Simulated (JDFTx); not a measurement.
## CSO under changes of volume

One of the cells (25.353 Å³/atom); the others are scaled copies at fixed shape and fractional positions:

```
CELL_PARAMETERS angstrom
3.29399 1.90179 2.02352
-3.29399 1.90179 2.02352
0.00000 -3.80357 2.02352
ATOMIC_POSITIONS crystal
S 0.54100 0.54100 0.54100
O 0.99149 0.99149 0.99149
C 0.79770 0.79770 0.79770
```

The cell comes from a database or a generator and needn't be the stable form of this composition.

* Program: JDFTx 1.7.0 (patched build)
* Functional: PBEsol
* Potentials or basis: PseudoDojo-SR-PBEsol-0.4.1-standard with smoothed tails
* Cutoff: 1143 eV
* Density cutoff: 9143 eV
* k mesh: 7 × 7 × 7
* Occupations: fermi-dirac, width 0.05 eV
* Spin: no spin polarisation

| volume (Å³/atom) | energy over the lowest point (meV/atom) | pressure (GPa) | gap on the mesh (eV) | largest force (eV/Å) |
| --- | --- | --- | --- | --- |
| 23.831 | 12.96 | 3.6 | 5.04 | 1.941 |
| 24.338 | ? | ? | ? | ? |
| 24.845 | 0.00 | 0.6 | 4.95 | 0.831 |
| 25.353 | 0.21 | -0.7 | 4.90 | 1.052 |
| 25.860 | 4.34 | -1.9 | 4.85 | 1.658 |
| 26.367 | 12.01 | -3.0 | 4.81 | 2.344 |
| 26.874 | 22.90 | -3.9 | 4.76 | 2.984 |

Q: What does the run at 24.338 Å³/atom give?

A: Energy over the lowest point 4.10 meV/atom; pressure 2.0 GPa; gap on the mesh 5.00 eV; largest force 1.293 eV/Å.

Worked out: A Birch-Murnaghan fit of order 3 (a polynomial in V^(-2/3)) to the other rows has its minimum at 25.07 Å³/atom with B0 = V·E''(V) = 64 GPa and B' = 3.8 at fixed shape and positions, which overstates the stiffness. It gives 4.10 meV/atom at 24.338 Å³/atom, against the run's 4.10, and -dE/dV = 2.0 GPa, against 2.0. A straight line through the other rows of the gap, of slope -2.33 eV per unit of ln V, gives 4.99 eV, against the run's 5.00.

Energies are extrapolated to zero smearing.

Caveats: an odd mesh through Γ misses points on the zone boundary, where band edges often lie; forces of over 1 eV/Å show positions far from the minimum, so gaps and moduli don't describe the material at rest (some runs).

Cost: 7 timed runs behind this (PBEsol equation of state; inputs of 3 atoms) took 3.4 to 4 min of wall time each (median 3.5 min), on one thread of Arm Neoverse V2. Launch command: `jdftx -c 1 -i CSO.in -o CSO.out`. The hosts were shared with other jobs.
